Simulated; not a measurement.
Runs of the program on Cr. It takes space group Cmcm (No. 63, orthorhombic). The conventional cell has a = 2.294 Å, b = 4.934 Å, c = 4.064 Å, α = 90.00°, β = 90.00°, γ = 90.00°. Cr (site symmetry m2m) is surrounded by 8 Cr at 2.29 to 2.62 Å. This isn't the form of Cr at room conditions, which is bcc.

```tsv
spin	fixed moment (μB)	k mesh	pressure (GPa)	moment (μB)	largest force (eV/Å)
collinear, ferromagnetic start	9.0	11 × 11 × 6	119.2	9.00	0.70
collinear, ferromagnetic start	4.5	11 × 11 × 6	29.6	4.50	0.47
collinear, ferromagnetic start	3.0	11 × 11 × 6	12.3	3.00	0.42
collinear, ferromagnetic start	7.5	11 × 11 × 6	84.1	7.50	0.69
collinear, program default start	0.0	11 × 11 × 6	(a)	0.00	0.18
off	-	13 × 13 × 7	-1.8	-	0.18
collinear, ferromagnetic start	6.0	11 × 11 × 6	54.0	6.00	0.67
collinear, ferromagnetic start	12.0	11 × 11 × 6	205.8	12.00	1.07
```

Alike in all rows: task single point; level PBEsol; potentials or basis built-in PAW; cell as given; cutoff (eV) 420; smearing fermi-dirac 0.05 eV.

**Question.** Estimate the missing entries.

**Answer.** (a) -2.0.

Caveats: the PAW data sets come from PBE, with cores solved anew for the run's functional, which leaves a small shift of forces and pressure; the total moment is fixed, so each spin has its own Fermi level (some runs); the thresholds are loose for stress (some runs); the pressure on the cell as given is tens of GPa (some runs); forces of over 1 eV/Å show positions far from the minimum, so gaps and moduli don't describe the material at rest (some runs).

Cost: 8 timed runs behind this (PBEsol single point; inputs of 2 atoms) took 2.3 to 7.7 s of wall time each (median 5.1 s), on 2 threads of Arm Neoverse V1. Launch command: `dft run input.yaml --threads 2 --pin off --max-ram 5632MiB --backend cpu --events-out ev --progress --plain --runs-dir out`. The hosts were shared, and the program was a development build.
